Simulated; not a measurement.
**Bi₂Pd**

Method: PBE with spin–orbit coupling; two-component spinors; PAW, 420 eV, 14×14×14 k-mesh, Gaussian smearing of 0.05 eV; PAW files: the program's generated set soft_2.

```
Bi Pd
1.0
    -1.71655    1.71655    6.69982
     1.71655   -1.71655    6.69982
     1.71655    1.71655   -6.69982
Bi Pd
2 1
Direct
  0.36870 0.36870 0.00000
  0.63130 0.63130 0.00000
  0.00000 0.00000 0.00000
```

The chain of runs began from a cell as deposited in COD, expanded in volume.

Cell and atoms are those of this level's equilibrium.

Path: Γ–X–P–N–Γ–M–S | S0–Γ | X–R | G–M, with Γ = (0.000, 0.000, 0.000), X = (0.000, 0.000, 0.500), P = (0.250, 0.250, 0.250), N = (0.000, 0.500, 0.000), M = (0.500, 0.500, -0.500), S = (0.266, 0.734, -0.266), S0 = (-0.266, 0.266, 0.266), R = (-0.033, 0.033, 0.500), G = (0.500, 0.500, -0.033) in reciprocal vectors of the calculation's cell.

Is it a metal or an insulator, and if it has a gap, where are the band edges on this path?

A metal: bands cross the Fermi level.

Levels between -3 and 5 eV from the Fermi level at the path's named points:
```tsv
point	below E_F (eV)	above E_F (eV)
Γ	-2.87 -2.87 -2.45 -2.45 -2.40 -2.40	0.07 0.07 2.19 2.19 2.56 2.56 3.00 3.00 4.06 4.06 4.29 4.29
X	-2.86 -2.86 -2.67 -2.67 -1.87 -1.87 -0.78 -0.78	0.42 0.42 1.25 1.25 1.45 1.45 2.00 2.00 3.51 3.51 3.90 3.90
P	-2.95 -2.95 -2.69 -2.69 -1.87 -1.87 -0.56 -0.56	0.20 0.20 1.25 1.25 1.28 1.28 2.32 2.32 3.48 3.48 4.43 4.43 4.44 4.44
N	-2.92 -2.92 -2.59 -2.59 -2.15 -2.15 -1.66 -1.66	0.98 0.98 3.64 3.64 4.19 4.19
M	-2.85 -2.85 -2.64 -2.64 -2.40 -2.40 -1.66 -1.66	0.87 0.87 2.33 2.33 2.99 2.99
S and S0	-2.89 -2.89 -2.59 -2.59 -2.31 -2.31 -1.46 -1.46	1.10 1.10 2.89 2.89 4.28 4.28 4.46 4.46
R and G	-2.97 -2.97 -2.58 -2.58 -1.87 -1.87 -0.87 -0.87	0.42 0.42 1.28 1.28 1.58 1.58 2.06 2.06 3.56 3.56 3.87 3.87
```

Run time: 8.4 min on 4 threads of Arm Neoverse V2 (shared host), peak memory 4.7 GiB. The relaxed cell is 8 % larger in volume than the cell of this structure in the Crystallography Open Database (24.46 Å³/atom, 1957).
